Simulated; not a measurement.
# LuRu3B2: the cost of one run

Method: DFT PBE, scalar-relativistic, plane waves, PAW.

## Step 1: The starting structure

The structure is hexagonal, space group P6/mmm (No. 191). The conventional cell has a = 5.472 Å, b = 5.472 Å, c = 3.019 Å, α = 90.00°, β = 90.00°, γ = 120.00°. Lu (site symmetry 6/mmm) has 2 Lu at 3.02 Å and 12 Ru at 3.12 Å and 6 B at 3.16 Å as nearest neighbours. B (site symmetry -6m2) is surrounded by 6 Ru at 2.19 Å and 3 Lu at 3.16 Å. Ru (site symmetry mmm) is surrounded by 4 B at 2.19 Å.

Coordinates:

```
Lu B Ru
1.0
     5.47182    0.00000    0.00000
    -2.73591    4.73873    0.00000
     0.00000    0.00000    3.01939
Lu B Ru
1 2 3
Cartesian
  0.0000 0.0000 0.0000
  0.0000 3.1592 0.0000
  2.7359 1.5796 0.0000
  2.7359 0.0000 1.5097
  1.3680 2.3694 1.5097
  -1.3680 2.3694 1.5097
```

An earlier run at PBE left this cell at 13.049 Å³/atom and -0.02 GPa (6×6×10 mesh).

The changes: atom 2 (B) moved 0.2 Å along z; atom 1 (Lu) moved 0.08 Å along x; strain e1 = -0.01, atoms carried along; strain e4 = +0.01, atoms carried along; all atoms moved at random (σ = 0.03 Å), cell strained at random (1 %); all atoms moved at random (σ = 0.06 Å), cell strained at random (1 %).

## Step 2: Atom 2 (B) moved 0.2 Å along z

Input file input.yaml:

```yaml
crystal:
  lattice:
    - [5.471817018, 0.0, 0.0]
    - [-2.735908509, 4.7387325424, 0.0]
    - [0.0, 0.0, 3.0193869971]
  atoms:
    - { symbol: Lu, position: [0.0, 0.0, 0.0] }
    - { symbol: B, position: [0.3333333333, 0.6666666667, 0.0662386107] }
    - { symbol: B, position: [0.6666666667, 0.3333333333, 0.0] }
    - { symbol: Ru, position: [0.5, 0.0, 0.5] }
    - { symbol: Ru, position: [0.5, 0.5, 0.5] }
    - { symbol: Ru, position: [0.0, 0.5, 0.5] }
basis:
  ecutwfc: 420
  ecutrho_ratio: 4
kpoints:
  mp_grid: { grid: [6, 6, 10] }
hamiltonian:
  xc: pbe
scf:
  occupations: { method: gaussian, width: 0.05 }
output:
  forces: true
  stress: true
  eigenvalues: true
  write_density: true
  write_potential: true
  elf: true
  volumetric_format: npy
```

Launch:

```console
$ dft run input.yaml --threads 4 --pin off --max-ram 8192MiB --backend cpu --events-out ev --progress --plain --runs-dir out
```

Q: Estimate wall time and peak memory on 4 threads of Arm Neoverse V1, shared host.

About 9.7 s, with a peak of 0.49 GiB.
